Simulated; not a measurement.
TaF3: equation of state with LDA

Crystal: TaF3.

```
CELL_PARAMETERS angstrom
3.90120 0.00000 0.00000
0.00000 3.90120 0.00000
0.00000 0.00000 3.90120
ATOMIC_POSITIONS crystal
Ta 0.00000 0.00000 0.00000
F 0.00000 0.00000 0.50000
F 0.00000 0.50000 0.00000
F 0.50000 0.00000 0.00000
```

```json
{"Program": "unnamed code", "Task": "equation of state", "Functional": "LDA", "Potentials or basis": "built-in PAW", "Cutoff": "420 eV", "Density cutoff": "1680 eV", "k mesh": "7 × 7 × 7", "Occupations": "fermi-dirac, width 0.05 eV", "Spin": "no spin polarisation"}
```

* Equilibrium volume: 16.41 Å³/atom (rough: see the caveat)
* Bulk modulus: 124 GPa (rough)

Energy against volume, from the lowest point:
| volume (Å³/atom) | energy (meV/atom) |
| --- | --- |
| 13.953 | 180.66 |
| 14.250 | 131.31 |
| 14.547 | 90.72 |
| 14.843 | 58.10 |
| 15.140 | 32.45 |
| 15.437 | 13.37 |
| 15.734 | 0.00 |

All runs of the series together: 26 s on 2 threads of Intel(R) Xeon(R) Processor @ 2.50GHz (Skylake/Cascade Lake), with other jobs on the host.

Caveat: the minimum lies near or beyond the end of the volumes run. Spin-orbit coupling is left out, which matters for the levels of Ta.
